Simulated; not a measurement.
## Does relaxation matter for the field gradients of SeO2?

Start: an entry of the Crystallography Open Database (COD), taken as it stands.

Space group Pmc2_1 (No. 26); a = 5.0722, b = 4.4704, c = 7.5309 Å.

```
site  Wyckoff  site symmetry       x       y       z
 Se1       2b            m..  0.5000  0.2516  0.0000
 Se3       2a            m..  0.0000  0.1219  0.3748
  O5       4c              1  0.2470  0.1520  0.8410
  O9       2b            m..  0.5000  0.6200  0.9610
 O11       2a            m..  0.0000  0.7460  0.6720
```

One atom of each set is listed.

Level of theory: DFT, PBE, plane waves and PAW, scalar-relativistic, 420 eV cutoff, Γ-centred 5×5×3 k-points, Fermi–Dirac smearing 0.02 eV.

The largest force at the start is 1.6 eV/Å. Relaxing the ions at fixed cell moves them by 0.052 Å at most (atom 7, O) and 0.037 Å rms.

```
site  moved (Å)               first shell before                first shell after  V_zz before (10²¹ V/m²)  η before
 Se1      0.041               3 O at 1.67–1.81 Å               3 O at 1.64–1.83 Å                    -35.9      0.24
 Se3      0.005               3 O at 1.64–1.77 Å               3 O at 1.65–1.82 Å                    -38.4      0.24
  O5      0.052  2 Se at 1.77–1.81 Å, angle 125°  2 Se at 1.82–1.83 Å, angle 123°                    14.62      0.82
  O9      0.033                   1 Se at 1.67 Å                   1 Se at 1.64 Å                    14.48      0.24
 O11      0.010                   1 Se at 1.64 Å                   1 Se at 1.65 Å                    13.15      0.25
```

(1) How do the gradients change?

Results:

(1) 

```tsv
site	V_zz after	η after	change of V_zz
Se1	-36.2	0.24	-0.35
Se3	-36.4	0.23	+2.00
O5	14.21	0.98	-0.41
O9	13.45	0.31	-1.03
O11	13.33	0.27	+0.18
```

The largest change of V_zz is on Se3, from -38.4 to -36.4. In per cent, |V_zz| changes by -5 to +1 on Se, -7 to +1 on O (all sites that start above 0.5). Where |V_zz| stays above 0.1, η moves most on O5, from 0.82 to 0.98.

Before: At this cell the PBE pressure is 5 GPa, so with PBE the cell would grow if it were relaxed.

Run times: of two timed runs behind this (inputs of 12 atoms), the shorter needed 18 s of wall time and the longer 49 s, on one thread of Intel Xeon 6975P-C (Granite Rapids). Launch command: `dft run input.yaml --threads 1 --pin off --max-ram 2560MiB --backend cpu --events-out ev --progress --plain --runs-dir out`. The hosts were shared with other jobs. The program was a development build.
